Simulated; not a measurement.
SrGaGeH (P3m1), clamped-ion strain scan

These are results of DFT PBE, scalar-relativistic, plane waves, PAW, not measurements. Cutoff 420 eV, Γ-centred 9×9×8 k-points, Gaussian smearing of 0.05 eV. No spin polarisation. Energies are free energies at this smearing, counted from the undisturbed cell; pressure is positive in compression.

Reference structure (as given, not relaxed at this level; it stands at 1.4 GPa, and it needn't be the usual structure):

```yaml
crystal:
  lattice:
    - [4.22210, 0.00000, 0.00000]
    - [-2.11105, 3.65645, 0.00000]
    - [0.00000, 0.00000, 4.96910]
  atoms:
    - { symbol: Sr, position: [0.00000, 0.00000, 0.00000] }
    - { symbol: Ga, position: [0.66667, 0.33333, 0.55850] }
    - { symbol: Ge, position: [0.33333, 0.66667, 0.44020] }
    - { symbol: H, position: [0.66667, 0.33333, 0.90560] }
```

The cell is strained by ε times the Voigt pattern (0, 0, 1, 0, 0, 0) (xx, yy, zz, yz, xz, xy; engineering shear) with fractional coordinates fixed.

```csv
ε,ΔE (meV/atom),"stress summed along the pattern (GPa, tension positive)",pressure (GPa),gap on the mesh (eV)
-0.1000,81.7,-13.63,7.6,0.44
-0.0750,46.9,-9.78,5.6,0.43
-0.0500,22.7,-6.49,4.0,0.44
0.0000,0.0,-1.36,1.4,0.51
0.0250,-1.0,0.62,0.4,0.51
0.0500,3.4,2.29,-0.5,0.46
0.0750,12.4,3.70,-1.2,0.43
0.1000,25.3,4.88,-1.8,0.39
```

Run times: 7 of the runs behind this (PBE single point; inputs of 4 atoms) took 9.8 to 13 s of wall time each (median 12 s), on one thread (processor not recorded). Launch command: `dft run input.yaml --threads 1 --pin off --max-ram 1228MiB --backend cpu --events-out ev --progress --plain --runs-dir out`. The program was a development build.
